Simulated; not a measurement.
LuN:

```xyz
2
Lattice="0.0000 2.3830 2.3830 2.3830 0.0000 2.3830 2.3830 2.3830 0.0000" Properties=species:S:1:pos:R:3 pbc="T T T"
Lu    0.0000    0.0000    0.0000
N     2.3830    2.3830    2.3830
```

Base run:

- Program: an electronic-structure code
- Functional: BLYP
- Potentials or basis: built-in PAW
- Cutoff: 420 eV (not typed: the program's choice for these potentials)
- k mesh: 10 × 10 × 10
- Occupations: fermi-dirac, width 0.05 eV
- Spin: no spin polarisation

Its results: band gap on the k mesh 0.06 eV, indirect (least direct gap 0.70 eV); pressure 5.3 GPa.

Problem. After a change of settings the same cell gave: band gap on the k mesh 0.27 eV, indirect (least direct gap 0.97 eV); pressure -3.3 GPa. Which change was it?
A. functional from BLYP to r2SCAN; cutoff from 420 eV (not typed: the program's choice for these potentials) to 500 eV (not typed: the program's choice for these potentials)
B. functional from BLYP to revPBE
C. functional from BLYP to PBEsol
D. functional from BLYP to RPBE

Solution. A.

r2SCAN gives the wider gap, since meta-GGAs in the generalised Kohn-Sham scheme recover part of the derivative discontinuity.

Caveats: spin-orbit coupling is left out, which moves the levels of the heavy elements; the PAW data sets come from PBE, with cores solved anew for the run's functional, which leaves a small shift of forces and pressure.

Runs at the PBE level aren't shown here.

Wall times with 2 atoms in the input: revPBE band structure, 1.4 s; BLYP band structure, 1.5 s; RPBE band structure, 1.6 s; PBEsol band structure, 1.7 s; r2SCAN band structure, 3.8 s. They ran on 2 threads of Intel Xeon Platinum 8488C (Sapphire Rapids). The times give a sense of scale, and aren't a controlled comparison. The hosts were shared, so the times are rough. The program was a development build.
